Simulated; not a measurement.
**SrAl3P2H7O14 — 87Sr NMR of the central transition**

Cell: a Materials Project structure (computed, not necessarily an observed phase), taken as it stands.

Space group R3m:H (No. 160); a = 7.1763, c = 16.3315 Å, γ = 120.00°.

```csv
site,Wyckoff,site symmetry,x,y,z
Sr,3a,3m,0.0000,0.0000,0.0003
Al,9b,.m,0.1646,0.3293,0.8333
H5,9b,.m,0.1362,0.2724,0.5589
H7,9b,.m,0.8545,0.1455,0.4384
H9,3a,3m,0.0000,0.0000,0.4626
P12,3a,3m,0.0000,0.0000,0.6901
P13,3a,3m,0.0000,0.0000,0.3054
O14,9b,.m,0.1179,0.2357,0.7231
O17,3a,3m,0.0000,0.0000,0.5955
O18,9b,.m,0.5835,0.7917,0.5322
O20,9b,.m,0.7885,0.2115,0.4705
O24,3a,3m,0.0000,0.0000,0.4029
O25,9b,.m,0.8819,0.1181,0.2790
```

One atom of each set is listed; the run and its k-mesh use a cell of 27 atoms with edges of 6.84, 6.84, 6.84 Å.

Computed with an electronic-structure code: DFT, r2SCAN, plane waves and PAW, scalar-relativistic, 500 eV cutoff, Γ-centred 4×4×4 k-points, Fermi–Dirac smearing 0.02 eV.

87Sr has I = 9/2 and Q = 305.0 mb (Pyykkö 2018); at 16.4 T its Larmor frequency is ν₀ = 30.4 MHz. Only the quadrupole interaction is simulated: positions count from each site's isotropic chemical shift, and shift anisotropy, dipolar and J coupling are left out.

Simulated pattern of one Sr site (static powder, Gaussian broadening 10 kHz):

```json
{"offset (kHz)": "-274.3", "height": "0"}
{"offset (kHz)": "-260.2", "height": "12"}
{"offset (kHz)": "-246.0", "height": "100"}
{"offset (kHz)": "-231.8", "height": "60"}
{"offset (kHz)": "-217.7", "height": "45"}
{"offset (kHz)": "-203.5", "height": "37"}
{"offset (kHz)": "-189.3", "height": "33"}
{"offset (kHz)": "-175.2", "height": "30"}
{"offset (kHz)": "-161.0", "height": "28"}
{"offset (kHz)": "-146.8", "height": "27"}
{"offset (kHz)": "-132.7", "height": "26"}
{"offset (kHz)": "-118.5", "height": "25"}
{"offset (kHz)": "-104.3", "height": "24"}
{"offset (kHz)": "-90.1", "height": "23"}
{"offset (kHz)": "-76.0", "height": "23"}
{"offset (kHz)": "-61.8", "height": "23"}
{"offset (kHz)": "-47.6", "height": "22"}
{"offset (kHz)": "-33.5", "height": "22"}
{"offset (kHz)": "-19.3", "height": "22"}
{"offset (kHz)": "-5.1", "height": "22"}
{"offset (kHz)": "9.0", "height": "18"}
{"offset (kHz)": "23.2", "height": "18"}
{"offset (kHz)": "37.4", "height": "19"}
{"offset (kHz)": "51.5", "height": "20"}
{"offset (kHz)": "65.7", "height": "21"}
{"offset (kHz)": "79.9", "height": "23"}
{"offset (kHz)": "94.1", "height": "27"}
{"offset (kHz)": "108.2", "height": "31"}
{"offset (kHz)": "122.4", "height": "42"}
{"offset (kHz)": "136.6", "height": "71"}
{"offset (kHz)": "150.7", "height": "8"}
{"offset (kHz)": "164.9", "height": "0"}
```

**Question.** Which |C_Q| and η does the pattern imply?

**Answer.** The pattern spans 391 kHz before broadening and its centre of gravity is at -75.1 kHz, which fixes P_Q; the places of the horns and steps fix η. That gives P_Q = 40.5 MHz, |C_Q| = 40.5 MHz and η = 0.00. The sign of C_Q can't be read from the pattern.

An axis of threefold or higher order runs through Sr, so V_zz lies along it and η is zero.

At this cell the r2SCAN pressure is -6 GPa, so with r2SCAN the cell would shrink if it were relaxed. The entry's cell may itself be off. The largest force is 0.6 eV/Å, so the atoms aren't at the calculated equilibrium and relaxing them would move these values. Without spin–orbit coupling (the program notes it for Sr) the gradients can shift by some per cent, and by up to a factor of two, as the program warns.

Hardware: 1 thread of Arm Neoverse V2 (aarch64; 8 cores open to the job, memory cap 2.5 GiB, no GPU), a shared host with a load of 0.4 a core. Wall time 96 s, CPU time 96 s, peak memory 1 GiB.
